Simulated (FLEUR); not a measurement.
# CuO (P4/mmm) in FLEUR: notebook

Runs on CuO. Level: LDA. Tasks: band structure, equation of state.

All numbers are computed with FLEUR MaX-R8.1 (later development tree); they aren't measurements. Logs are shortened: lines on timing, memory, paths and dates and some standing lists are left out, and cuts for length are marked.

### 1 The structure

It takes space group P4/mmm (No. 123, tetragonal). Conventional cell: a = 4.161 Å, b = 4.161 Å, c = 3.888 Å, α = 90.00°, β = 90.00°, γ = 90.00°. Around Cu (site symmetry mmm) lie 4 O at 1.94 to 2.08 Å. Cu (site symmetry 4/mmm) has 6 O at 1.94 to 2.08 Å as nearest neighbours. O (site symmetry 4/mmm) is surrounded by 6 Cu at 1.94 to 2.08 Å. Around O (site symmetry mmm) lie 4 Cu at 1.94 to 2.08 Å.

Measurements of this composition are mostly on another form, of space group No. 15.

### 2 Band structure, LDA

File inp.xml:

```xml
<?xml version="1.0" encoding="UTF-8" standalone="no"?>
<fleurInput fleurInputVersion="0.39">
   <comment>
      CuO                                                                                                 
   </comment>
   <calculationSetup>
      <cutoffs Kmax="5.08" Gmax="15.7" GmaxXC="15.7" numbands="0"/>
      <scfLoop itmax="60" minDistance="0.00001" maxIterBroyd="15" imix="Anderson" alpha="0.05" precondParam="0.0" spinf="2.0" sdNocoIR="T"/>
      <coreElectrons ctail="T" frcor="F" kcrel="0" coretail_lmax="0"/>
      <xcFunctional name="vwn" relativisticCorrections="F"/>
      <magnetism jspins="1"/>
      <soc l_soc="F" theta="0.0" phi="0.0" spav="F"/>
      <expertModes spex="0" secvar="F"/>
      <geometryOptimization l_f="F" forcealpha="1.0" forcemix="BFGS" epsdisp="0.00001" epsforce="0.00001"/>
      <ldaU l_linMix="F" mixParam="0.05" spinf="1.0"/>
   </calculationSetup>
   <cell>
      <bzIntegration valenceElectrons="75.0" mode="hist" fermiSmearingEnergy="0.00183747">
         <kPointListSelection listName="default-1"/>
         <!-- k-points included here -->
         <xi:include xmlns:xi="http://www.w3.org/2001/XInclude" href="kpts.xml"> </xi:include>
      </bzIntegration>
      <!-- symmetry operations included here -->
[... 43 lines left out ...]
         <relPos label="                   2">.0000000000 1.000/2.000 1.000/2.000</relPos>
         <force calculate="T" relaxXYZ="TTT"/>
      </atomGroup>
      <atomGroup species="Copper (Cu)">
         <relPos label="                   3">.0000000000 .0000000000 .0000000000</relPos>
         <force calculate="T" relaxXYZ="TTT"/>
      </atomGroup>
      <atomGroup species="Oxygen (O)">
         <relPos label="                   4">.0000000000 .0000000000 1.000/2.000</relPos>
         <force calculate="T" relaxXYZ="TTT"/>
      </atomGroup>
      <atomGroup species="Oxygen (O)">
         <relPos label="                   5">1.000/2.000 .0000000000 .0000000000</relPos>
         <relPos label="                   6">.0000000000 1.000/2.000 .0000000000</relPos>
         <force calculate="T" relaxXYZ="TTT"/>
      </atomGroup>
   </atomGroups>
   <output dos="F" band="F" slice="F">
      <checks vchk="F" cdinf="F"/>
      <bandDOS minEnergy="-.5*Htr" maxEnergy="0.5*Htr" sigma="0.015" storeEVData="T"/>
      <vacuumDOS vacdos="F" integ="F" star="F" nstars="0" locx1="0.0" locy1="0.0" locx2="0.0" locy2="0.0" nstm="0" tworkf="0.0"/>
      <unfoldingBand unfoldBand="F" supercellX="1" supercellY="1" supercellZ="1"/>
      <plotting iplot="0" polar="F">
         <plot TwoD="T" vec1="  1.0  0.0  0.0" vec2="  0.0  1.0  0.0" vec3="  0.0  0.0  1.0" zero="  0.0  0.0  0.0" file="plot"/>
      </plotting>
      <chargeDensitySlicing numkpt="0" minEigenval="0.0" maxEigenval="0.0" nnne="0" pallst="F"/>
      <specialOutput eonly="F"/>
      <moessbauerParams electricFieldGradient="T" isomerShift="T" coreHyperfine="T" valenceHyperfine="T"/>
      <magneticCircularDichroism mcd="F" energyLo="-10.0" energyUp="0.0"/>
   </output>
  <!-- We include the file relax.xml here to enable relaxations (see documentation) -->
  <xi:include xmlns:xi="http://www.w3.org/2001/XInclude" href="relax.xml"> <xi:fallback/> </xi:include>
</fleurInput>
```

File crystal.txt:

```
CuO
&input cartesian=F /
4.1609370000  0.0000000000  0.0000000000
0.0000000000  4.1609370000  0.0000000000
0.0000000000  0.0000000000  3.8876430000
1.8897261246
1.0 1.0 1.0

6
29 0.5000000000  0.0000000000  0.5000000000
29 0.0000000000  0.5000000000  0.5000000000
29 0.0000000000  0.0000000000  0.0000000000
8 0.0000000000  0.0000000000  0.5000000000
8 0.5000000000  0.0000000000  0.0000000000
8 0.0000000000  0.5000000000  0.0000000000

&kpt div1=7 div2=7 div3=7 gamma=T /
```

File inp.xml (bands):

```
<?xml version="1.0" encoding="UTF-8" standalone="no"?>
<fleurInput fleurInputVersion="0.39">
   <comment>
      CuO                                                                                                 
   </comment>
   <calculationSetup>
      <cutoffs Kmax="5.08" Gmax="15.7" GmaxXC="15.7" numbands="0"/>
      <scfLoop itmax="60" minDistance="0.00001" maxIterBroyd="15" imix="Anderson" alpha="0.05" precondParam="0.0" spinf="2.0" sdNocoIR="T"/>
      <coreElectrons ctail="T" frcor="F" kcrel="0" coretail_lmax="0"/>
      <xcFunctional name="vwn" relativisticCorrections="F"/>
      <magnetism jspins="1"/>
      <soc l_soc="F" theta="0.0" phi="0.0" spav="F"/>
      <expertModes spex="0" secvar="F"/>
      <geometryOptimization l_f="F" forcealpha="1.0" forcemix="BFGS" epsdisp="0.00001" epsforce="0.00001"/>
      <ldaU l_linMix="F" mixParam="0.05" spinf="1.0"/>
   </calculationSetup>
   <cell>
      <bzIntegration valenceElectrons="75.0" mode="hist" fermiSmearingEnergy="0.00183747">
         <kPointListSelection listName="path-1"/>
         <!-- k-points included here -->
         <xi:include xmlns:xi="http://www.w3.org/2001/XInclude" href="kpts.xml"> </xi:include>
      </bzIntegration>
      <!-- symmetry operations included here -->
      <xi:include xmlns:xi="http://www.w3.org/2001/XInclude" href="sym.xml"> </xi:include>
      <bulkLattice scale="1.0">
         <bravaisMatrix>
[... 41 lines left out ...]
         <force calculate="T" relaxXYZ="TTT"/>
      </atomGroup>
      <atomGroup species="Copper (Cu)">
         <relPos label="                   3">.0000000000 .0000000000 .0000000000</relPos>
         <force calculate="T" relaxXYZ="TTT"/>
      </atomGroup>
      <atomGroup species="Oxygen (O)">
         <relPos label="                   4">.0000000000 .0000000000 1.000/2.000</relPos>
         <force calculate="T" relaxXYZ="TTT"/>
      </atomGroup>
      <atomGroup species="Oxygen (O)">
         <relPos label="                   5">1.000/2.000 .0000000000 .0000000000</relPos>
         <relPos label="                   6">.0000000000 1.000/2.000 .0000000000</relPos>
         <force calculate="T" relaxXYZ="TTT"/>
      </atomGroup>
   </atomGroups>
   <output dos="F" band="T" slice="F">
      <checks vchk="F" cdinf="F"/>
      <bandDOS minEnergy="-.5*Htr" maxEnergy="0.5*Htr" sigma="0.015" storeEVData="T"/>
      <vacuumDOS vacdos="F" integ="F" star="F" nstars="0" locx1="0.0" locy1="0.0" locx2="0.0" locy2="0.0" nstm="0" tworkf="0.0"/>
      <unfoldingBand unfoldBand="F" supercellX="1" supercellY="1" supercellZ="1"/>
      <plotting iplot="0" polar="F">
         <plot TwoD="T" vec1="  1.0  0.0  0.0" vec2="  0.0  1.0  0.0" vec3="  0.0  0.0  1.0" zero="  0.0  0.0  0.0" file="plot"/>
      </plotting>
      <chargeDensitySlicing numkpt="0" minEigenval="0.0" maxEigenval="0.0" nnne="0" pallst="F"/>
      <specialOutput eonly="F"/>
      <moessbauerParams electricFieldGradient="T" isomerShift="T" coreHyperfine="T" valenceHyperfine="T"/>
      <magneticCircularDichroism mcd="F" energyLo="-10.0" energyUp="0.0"/>
   </output>
  <!-- We include the file relax.xml here to enable relaxations (see documentation) -->
  <xi:include xmlns:xi="http://www.w3.org/2001/XInclude" href="relax.xml"> <xi:fallback/> </xi:include>
</fleurInput>
```

Potentials or basis: all-electron, FLAPW.

The run is started by

```sh
inpgen -f crystal.txt -profile fastHighL
# inp.xml edited to the form shown
fleur_MPI
fleur_MPI   # second run, on inp.xml (bands)
```

The log of the run:

```text
Welcome to FLEUR        (www.flapw.de)
      MaX-Release 8.1          (www.max-centre.eu)

 ========== k-point set info ==========
 Selected k-point list: default-1
 k-point list type: mesh
 7 x 7 x 7
 Number of k points: 40

 ------------Calculation Setup---------------------------
 Number of MPI-tasks      :            1
 Number of PE/node        :            1
 Number of OMP-threads    :            1
 Most efficient MPI parallelization for:
           1           2           4           5           8          10          20          40
 Additional eigenvalue parallelization possible
 Number of basis functions:         1228
 Approximate size of matrices (H+S) per k-point:         0.022 GB
 --------------------------------------------------------
 Iteration:     1   Distance:      46.72774570 me/bohr^3
 Iteration:     2   Distance:      35.34478636 me/bohr^3
 Iteration:     3   Distance:      14.61367653 me/bohr^3
 Iteration:     4   Distance:      12.92507378 me/bohr^3
 Iteration:     5   Distance:       6.32249581 me/bohr^3
 Iteration:     6   Distance:       4.60074753 me/bohr^3
 Iteration:     7   Distance:       3.30431831 me/bohr^3
 Iteration:     8   Distance:       1.82286190 me/bohr^3
 Iteration:     9   Distance:       1.24754411 me/bohr^3
 Iteration:    10   Distance:       0.94824631 me/bohr^3
[... 6 lines left out ...]
 Iteration:    17   Distance:       0.01231873 me/bohr^3
 Iteration:    18   Distance:       0.00990621 me/bohr^3
 Iteration:    19   Distance:       0.00149557 me/bohr^3
 Iteration:    20   Distance:       0.00103479 me/bohr^3
 Iteration:    21   Distance:       0.00081535 me/bohr^3
 Iteration:    22   Distance:       0.00014139 me/bohr^3
 Iteration:    23   Distance:       0.00005866 me/bohr^3
 Iteration:    24   Distance:       0.00001880 me/bohr^3
 Iteration:    25   Distance:       0.00001365 me/bohr^3
 Iteration:    26   Distance:       0.00000165 me/bohr^3

 ********************************************************************
 Run finished successfully
 Stop message:
   all done
 ********************************************************************
```

Run time: 15 min. Hardware: 1 thread of Arm Neoverse V1, shared host; peak memory 0.13 GiB.

What came out:

| Item | Value |
| --- | --- |
| Free energy | -141003.1829 eV |
| Band gap along the path | none (metal or under the smearing width) |
| Valence electrons inside the program's atomic spheres | Cu 17.12, 17.10; O 4.68, 4.63 (radii Cu 1.93, O 1.47 bohr) |

Levels at the corners of the path, in eV from the Fermi level:
```csv
point,band 34,band 35,band 36,band 37,band 38,band 39,band 40,band 41,band 42,band 43
Γ,-1.73,-1.53,-1.50,-1.46,-1.46,-1.40,1.25,5.89,7.36,8.68
X,-1.66,-1.56,-1.52,-0.97,-0.75,-0.66,3.73,3.91,8.29,8.45
M,-1.47,-1.38,-0.74,-0.49,-0.49,0.94,3.54,6.16,6.16,8.32
Γ,-1.73,-1.53,-1.50,-1.46,-1.46,-1.40,1.25,5.89,7.36,8.68
Z,-1.15,-1.15,-0.78,-0.17,-0.17,-0.03,5.03,6.64,7.55,7.55
R,-1.09,-0.87,-0.44,-0.06,1.16,1.22,4.58,6.40,7.43,8.07
A,-0.37,0.19,1.20,1.20,1.27,1.27,1.82,6.85,8.17,8.17
Z,-1.15,-1.15,-0.78,-0.17,-0.17,-0.03,5.03,6.64,7.55,7.55
X,-1.66,-1.56,-1.52,-0.97,-0.75,-0.66,3.73,3.91,8.29,8.45
R,-1.09,-0.87,-0.44,-0.06,1.16,1.22,4.58,6.40,7.43,8.07
M,-1.47,-1.38,-0.74,-0.49,-0.49,0.94,3.54,6.16,6.16,8.32
A,-0.37,0.19,1.20,1.20,1.27,1.27,1.82,6.85,8.17,8.17
```

Core levels (eV from the Fermi level):
```tsv
atom	levels
1 Cu	1s1/2 -8828.3, 2s1/2 -1057.4, 2p1/2 -927.2, 2p3/2 -906.7
2 Cu	1s1/2 -8828.3, 2s1/2 -1057.4, 2p1/2 -927.2, 2p3/2 -906.7
3 Cu	1s1/2 -8828.8, 2s1/2 -1057.9, 2p1/2 -927.7, 2p3/2 -907.2
4 O	1s1/2 -503.1
5 O	1s1/2 -501.7
6 O	1s1/2 -501.7
```

Caveat: an odd number of electrons without spin polarisation forces a metal; a magnetic or distorted state may lie lower; the run has no spin polarisation; semilocal functionals often make such compounds metallic where correlation or magnetic order opens a gap, which also shifts bond lengths.

(Continued in part 2 of 2.)
